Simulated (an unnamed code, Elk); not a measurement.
## Deep levels in GdZn

```xyz
2
Lattice="3.6180 0.0000 0.0000 0.0000 3.6180 0.0000 0.0000 0.0000 3.6180" Properties=species:S:1:pos:R:3 pbc="T T T"
Gd    0.0000    0.0000    0.0000
Zn    1.8090    1.8090    1.8090
```

Atoms are numbered in the order listed.

The conventional cell has a = 3.618 Å, b = 3.618 Å, c = 3.618 Å, α = 90.00°, β = 90.00°, γ = 90.00°. Gd (atom 1) has 8 Zn at 3.13 Å as nearest neighbours. Zn (atom 2) is surrounded by 8 Gd at 3.13 Å.

The cell is COD entry 1522091, as deposited and not checked against the literature; nothing was relaxed.

Semilocal functionals without a Hubbard term describe localised f shells poorly; where the shell is localised, the real material differs.

Runs of this kind can end on a higher state of the open shell or of the magnetic order, so this needn't be the ground state of the method.

Method: DFT, PBE, all-electron APW+lo, Dirac cores, scalar-relativistic bands in Elk 11.2.3 with local patches.

Numerical set-up: a Γ-centred 9×9×9 k mesh, Fermi–Dirac smearing of 0.0272 eV, R·Kmax = 8 on the mean sphere radius, lmax = 10, spin-polarised from start moments Gd1 up, ending with a cell moment of 7.35 μB; the unnamed code's LAPW agrees with Elk's plain run of this crystal in finding no gap and within 0.2 μB a magnetic atom in the moment (where the two part, Elk's levels and gaps are left out).

Levels are Kohn–Sham eigenvalues in eV below the Fermi level. Cores are solved by the Dirac equation on point nuclei, without Breit or QED terms; the bands are scalar-relativistic. These are initial-state values: measured binding energies are usually larger (except deep s levels of the heaviest atoms), while splittings and shifts carry over better.

Zn2 (sphere radius 2.40 bohr, 28.91 e inside): 1s 9520.2, 2s 1154.82, 2p1/2 1016.59, 2p3/2 992.72, 3s 125.93

Task: List the core levels of Gd1.

Result: 1s 50045.9, 2s 8253.5, 2p1/2 7836.1, 2p3/2 7140.2, 3s 1824.38, 3p1/2 1643.66, 3p3/2 1500.89, 3d3/2 1189.13, 3d5/2 1158.02, 4s 361.99, 4p1/2 291.64, 4p3/2 259.89, 4d3/2 144.07, 4d5/2 138.34.

Task: What are the spin–orbit splittings of the core shells of Zn2?

Result: 2p 23.9 eV.

Wall time of the runs with 2 atoms in the input: unnamed code, 77 s on one thread of Arm Neoverse V1. The unnamed code was a development build.
